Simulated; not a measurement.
Sensitivity of the gradients in Ga₂P₃H₃O₉ to the input

This input was run with an electronic-structure code:

```yaml
crystal:
  lattice:
    - [8.0647143472, 0.0, 0.0]
    - [-4.0323571736, 6.9842474989, 0.0]
    - [0.0, 0.0, 7.361377]
  atoms:
    - { symbol: Ga, position: [0.6666666667, 0.3333333333, 0.049386] }
    - { symbol: Ga, position: [0.3333333333, 0.6666666667, 0.549386] }
    - { symbol: Ga, position: [0.3333333333, 0.6666666667, 0.950614] }
    - { symbol: Ga, position: [0.6666666667, 0.3333333333, 0.450614] }
    - { symbol: H, position: [0.83924901, 0.02101101, 0.25] }
    - { symbol: H, position: [0.818238, 0.83924901, 0.75] }
    - { symbol: H, position: [0.02101101, 0.181762, 0.75] }
    - { symbol: H, position: [0.97898899, 0.818238, 0.25] }
    - { symbol: H, position: [0.181762, 0.16075099, 0.25] }
    - { symbol: H, position: [0.16075099, 0.97898899, 0.75] }
    - { symbol: P, position: [0.31056801, 0.35857501, 0.25] }
    - { symbol: P, position: [0.951993, 0.31056801, 0.75] }
    - { symbol: P, position: [0.35857501, 0.048007, 0.75] }
    - { symbol: P, position: [0.64142499, 0.951993, 0.25] }
    - { symbol: P, position: [0.048007, 0.68943199, 0.25] }
    - { symbol: P, position: [0.68943199, 0.64142499, 0.75] }
    - { symbol: O, position: [0.51731401, 0.38658901, 0.25] }
    - { symbol: O, position: [0.130725, 0.51731401, 0.75] }
    - { symbol: O, position: [0.38658901, 0.869275, 0.75] }
    - { symbol: O, position: [0.61341099, 0.130725, 0.25] }
    - { symbol: O, position: [0.72904601, 0.56617201, 0.574679] }
    - { symbol: O, position: [0.162874, 0.72904601, 0.074679] }
    - { symbol: O, position: [0.56617201, 0.837126, 0.074679] }
    - { symbol: O, position: [0.43382799, 0.162874, 0.574679] }
    - { symbol: O, position: [0.837126, 0.27095399, 0.574679] }
    - { symbol: O, position: [0.27095399, 0.43382799, 0.074679] }
    - { symbol: O, position: [0.27095399, 0.43382799, 0.425321] }
    - { symbol: O, position: [0.837126, 0.27095399, 0.925321] }
    - { symbol: O, position: [0.43382799, 0.162874, 0.925321] }
    - { symbol: O, position: [0.56617201, 0.837126, 0.425321] }
    - { symbol: O, position: [0.162874, 0.72904601, 0.425321] }
    - { symbol: O, position: [0.72904601, 0.56617201, 0.925321] }
    - { symbol: O, position: [0.48268599, 0.61341099, 0.75] }
    - { symbol: O, position: [0.869275, 0.48268599, 0.25] }
kpoints:
  mp_grid: { grid: [4, 4, 4] }
scf:
  occupations: { method: fermi_dirac, width: 0.02 }
hamiltonian:
  xc: pbe
  pseudopotentials: { kind: paw }
output:
  forces: true
  stress: true
  populations: true
  efg:
    quadrupole_moments_barn: { Ga: 0.107, H: 0.00285783, O: -0.02558 }
    contact_densities: true
accuracy: medium
```

It converged. Of its output the block on the nuclei alone is shown, without the SCF iterations, energies, forces and stress (one atom of each set):

```
--- PAW observables at the nuclei: V_zz in 10²¹ V/m², potentials from the cell's mean, atoms counted from 1 ---
  atom   1  Ga V_zz =    +0.900498   η = 0.0000   by run symmetry: allowed   C_q = +2.3298 MHz
            electrostatic potential = -4126.766654 V   contact ρ = 187374.178292 e/Å³
  atom   5  H  V_zz =    +1.733563   η = 0.0057   by run symmetry: allowed   C_q = +0.1198 MHz
            electrostatic potential = -39.579672 V   contact ρ = 3.120414 e/Å³
  atom  11  P  V_zz =    -3.116085   η = 0.3522   by run symmetry: allowed
            electrostatic potential = -1488.027271 V   contact ρ = 16009.590495 e/Å³
  atom  17  O  V_zz =    +9.493599   η = 0.7512   by run symmetry: allowed   C_q = -5.8720 MHz
            electrostatic potential = -618.798106 V   contact ρ = 2156.145450 e/Å³
  atom  21  O  V_zz =   +10.841144   η = 0.3119   by run symmetry: allowed   C_q = -6.7055 MHz
            electrostatic potential = -619.185830 V   contact ρ = 2155.853231 e/Å³
```

Problem. Can these gradients be trusted, and how do they compare with a run on standard settings?

Solution. They agree with the standard run. Against the standard input the change is `accuracy`: not typed → medium. A site carries the number of its first atom; V_zz in 10²¹ V/m².

| site | atom | V_zz standard | η standard | V_zz here | η here |
| --- | --- | --- | --- | --- | --- |
| Ga | 1 | 0.90 | 0.00 | 0.90 | 0.00 |
| H | 5 | 1.73 | 0.01 | 1.73 | 0.01 |
| P | 11 | -3.12 | 0.35 | -3.12 | 0.35 |
| O17 | 17 | 9.49 | 0.75 | 9.49 | 0.75 |
| O21 | 21 | 10.84 | 0.31 | 10.84 | 0.31 |

All printed values agree. SCF iterations: 8 and 8.

Run times: of two timed runs behind this (inputs of 34 atoms), the shorter took 75 s of wall time and the longer 95 s, on one thread of Intel Xeon Platinum 8259CL (Skylake/Cascade Lake). Launch command: `dft run input.yaml --threads 1 --pin off --max-ram 2560MiB --backend cpu --events-out ev --progress --plain --runs-dir out`. The hosts were shared, and the program was a development build.
